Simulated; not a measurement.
Computed with DFT PBE, scalar-relativistic, plane waves, PAW. Settings: cutoff 420 eV, Γ-centred meshes spaced at most about 0.3 Å⁻¹, and about 0.25 Å⁻¹ or finer for metals (2π included), Gaussian smearing. No spin polarisation.

All energies are static (0 K, no zero-point motion).

**Question.** Order these relaxed structures of InGaAs₂ by energy, lowest first, with the energy over the lowest of them.
A.

```
In Ga As
1.0
     4.71479    0.00000    0.00000
    -2.35739    4.08312    0.00000
     0.00000    0.00000    5.79379
In Ga As
1 1 2
Direct
  0.00000 0.00000 0.58556
  0.00000 0.00000 0.07336
  0.33333 0.66667 0.28679
  0.66667 0.33333 0.28679
```

B.

```
In Ga As
1.0
     5.63424    0.00000    0.00000
     0.00000    5.63424    0.00000
     0.00000    0.00000    2.80678
In Ga As
1 1 2
Direct
  0.50000 0.50000 0.50000
  0.00000 0.00000 0.50000
  0.50000 0.00000 0.50000
  0.00000 0.50000 0.50000
```

C.

```
In Ga As
1.0
     4.20874    0.00000    0.00000
     0.00000    4.20874    0.00000
     0.00000    0.00000    6.00042
In Ga As
1 1 2
Cartesian
  0.0000 0.0000 3.0002
  2.1044 2.1044 0.0000
  2.1044 0.0000 4.6159
  0.0000 2.1044 1.3845
```

D.

```
In Ga As
1.0
     3.76934    0.00000    0.00000
    -1.88467    3.26435    0.00000
     0.00000    0.00000    8.66807
In Ga As
1 1 2
Cartesian
  0.0000 0.0000 1.2557
  1.8847 1.0881 7.7464
  0.0000 0.0000 6.5710
  0.0000 0.0000 4.1696
```

**Answer.** C (0 meV/atom), B (382 meV/atom), D (534 meV/atom), A (560 meV/atom). Forms: C P-4m2; B P4/mmm; D P3m1; A P6mm. Counting As atoms around Ga and In (those within 1.25 times the shortest such distance or 1.15 times the sum of covalent radii, 1.27 where that leaves under three; a plus sign parts nearer from farther groups; the shortest distance is added where it exceeds 1.18 times the sum of covalent radii): C has In 4, Ga 4; B has In 4, Ga 4; D has In 1+1, Ga 3; A has In 6 from 3.2 Å, Ga 6 from 3.0 Å. D holds As–As pairs (shortest 2.40 Å) (bonds between like non-metal atoms; other contacts aren't counted). Origin: A, B and D, invented; C, reached from a Materials Project cell.

The k mesh leaves some 4 meV/atom of noise in the energy of each metallic cell. Cells relaxed within their symmetry can be saddle points. Some structure types and database cells were kept out of the candidates from the start, so a known form may be missing.
